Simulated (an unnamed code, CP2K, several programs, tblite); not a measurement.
Energy against volume for YHSe (P-6m2) from a database structure, at fixed shape and fractional coordinates, computed by several methods (PBE and r2SCAN, where shown, with plane waves in the unnamed code); the cell shown is that of r2SCAN. With free coordinates or axes held, a curve is too stiff, and on another method's shape its minimum isn't the method's own volume. The symmetry is P-6m2 (No. 187, hexagonal); a = 3.839 Å, c = 3.919 Å in the conventional setting, 16.67 Å³ an atom. Y is surrounded by 3 H at 2.22 Å and 6 Se at 2.96 Å; H is surrounded by 3 Y at 2.22 Å and 6 Se at 2.96 Å; Se is surrounded by 6 Y at 2.96 Å and 6 H at 2.96 Å. The values are computed, spin-unpolarised, and not measurements. Energies count from each curve's lowest point; fits are third-order Birch-Murnaghan.

```
CELL_PARAMETERS angstrom
3.83893 0.00000 0.00000
-1.91947 3.32461 0.00000
0.00000 0.00000 3.91875
ATOMIC_POSITIONS crystal
Y 0.00000 0.00000 0.00000
H 0.33333 0.66667 0.00000
Se 0.66667 0.33333 0.50000
```

Problem. PBE/SZV (CP2K), on the shape of the cell shown, gives
```
V (Å³/atom)  E (meV/atom)
     14.671         51.20
     15.671          2.09
     16.672          0.00
     17.672         31.80
     18.672         87.99
```
What equilibrium volume and bulk modulus follow?

Solution. V₀ = 16.21 Å³ an atom and B₀ = 101 GPa.

Problem. light PBE (260 eV, its own mesh), on the shape of the cell shown, gives
```
V (Å³/atom)  E (meV/atom)
     15.338         42.35
     16.005         11.71
     16.672          0.00
     17.338          3.87
     18.005         18.49
     18.672         43.13
```
What equilibrium volume and bulk modulus follow?

Solution. V₀ = 16.83 Å³ an atom and B₀ = 85 GPa.

PBE/DZVP (CP2K), on the shape of the cell shown:
```
V (Å³/atom)  E (meV/atom)
     14.671         79.38
     15.671         17.68
     16.672          0.00
     17.672         14.67
     18.672         53.22
```
V₀ = 16.67 Å³ an atom and B₀ = 86 GPa.

GFN2-xTB (tblite), on the shape of the cell shown, as a cluster of 81 atoms at the zone centre:

| V (Å³/atom) | E (meV/atom) |
| --- | --- |
| 14.671 | 143.18 |
| 15.671 | 108.48 |
| 16.672 | 65.89 |
| 17.672 | 28.30 |
| 18.672 | 0.00 |

This method gives a far smaller gap than DFT, or none.
The lowest point is an end point, so the minimum isn't bracketed.

GFN1-xTB (tblite), on the shape of the cell shown, as a cluster of 81 atoms at the zone centre:
```csv
V (Å³/atom),E (meV/atom)
14.671,123.46
15.671,55.30
16.672,16.28
17.672,0.00
18.672,1.89
```
This method gives a far smaller gap than DFT, or none.
V₀ = 18.05 Å³ an atom and B₀ = 48 GPa.

The runs are scalar-relativistic, without spin-orbit coupling.

Wall-clock times, where recorded: PBE single point in the unnamed code (6 runs, 3 atoms), 0.58 to 0.79 s each on 2 threads. They ran on Arm Neoverse V1. Each time covers all that its run computed. The hosts were shared, so the times are rough. The unnamed code was a development build.
